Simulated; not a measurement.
Band alignment of van der Waals layers

Plane-wave DFT, PBE (D3 dispersion in the geometry where needed), scalar-relativistic PAW potentials, cutoff 420 eV, no spin-orbit coupling; no spin polarisation. Each layer was relaxed alone in vacuum; layers built from a prototype may never have been made or may have a lower form. Levels count down from the vacuum level.

| layer | valence top (eV) | conduction bottom (eV) |
| --- | --- | --- |
| SnO (P4/nmm as a slab) | 5.40 | 2.36 |
| SnS₂ (P-3m1 as a slab) | 6.77 | 5.19 |
| ZrS₂ (P-3m1 as a slab) | 6.40 | 5.30 |
| InSe (P-6m2 as a slab) | 5.99 | 4.36 |

Line the vacuum levels up. What type is each pair, where do electrons and holes collect, and what gap is left across the pair?

| pair | type | electrons | holes | highest valence top to lowest conduction bottom (eV) |
| --- | --- | --- | --- | --- |
| SnO / SnS₂ | II (staggered) | SnS₂ | SnO | 0.21 |
| SnO / ZrS₂ | II (staggered) | ZrS₂ | SnO | 0.10 |
| SnO / InSe | II (staggered) | InSe | SnO | 1.04 |
| SnS₂ / ZrS₂ | I (straddling) | ZrS₂ | ZrS₂ | 1.10 |
| SnS₂ / InSe | II (staggered) | SnS₂ | InSe | 0.80 |
| ZrS₂ / InSe | II (staggered) | ZrS₂ | InSe | 0.69 |

Electrons fall to the conduction band that lies deepest under vacuum, holes rise to the shallowest valence band. Type II parts the carriers (detectors, tunnel transistors once the gap left is small), type I gathers them (emitters), and in type III charge moves over until a dipole builds up, so the rule fails there. It holds best for weak coupling; no stack was computed, and quasiparticle corrections widen the gap of a free layer by about 1 eV or more.

Spin-orbit coupling, left out, can lift the valence top by a tenth of an eV or more in selenides, tellurides and layers of other heavy elements.

Cost: about 4.2 core-minutes for the runs cited, on Intel Xeon 6975P-C (Granite Rapids) (shared hosts).